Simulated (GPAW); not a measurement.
Crystal: CuO.

```
Cu O
1.0
     0.00000    2.11656    2.11656
     2.11656    0.00000    2.11656
     2.11656    2.11656    0.00000
Cu O
1 1
Direct
  0.02950 0.02810 0.90803
  0.47050 0.47190 0.59197
```

The cell comes from a database or a generator and needn't be the stable form of this composition.

The cell isn't the ideal one: atom 2 moved 0.45 Å.

Base run:

```yaml
Program: GPAW 26.7.0
Functional: PBE
Potentials_or_basis: GPAW PAW data sets (gpaw-data 1.2.1)
Cutoff: 800 eV
Basis: pw
k_mesh: 11 × 11 × 11
Occupations: fermi-dirac, width 0.05 eV
Spin: no spin polarisation
```

Its results: pressure 21.2 GPa; largest force 1.129 eV/Å.

Q: The run is repeated on the same cell with these changes: functional from PBE to WC; potentials or basis from GPAW PAW data sets (gpaw-data 1.2.1) to PAW data sets generated in the run's folder for this functional. What comes out?

A: Pressure 12.7 GPa; largest force 1.000 eV/Å.

Caveats: with this Cu data set, volumes or pressures lay over 1.5 % or 2 GPa off other programs in two to four cells of ten; an odd number of electrons without spin polarisation forces a metal; a magnetic or distorted state may lie lower; the run has no spin polarisation; so large a pressure means that the cell lies far from this level's equilibrium, or that cutoff or potentials fall short (some runs).

Wall time of the runs with 2 atoms in the input: PBE single point, 2.8 min; WC band structure, 2.8 min. They ran on one thread of AMD EPYC 7R13 (Zen 3). Each time covers all that its run computed. The hosts were shared with other jobs.
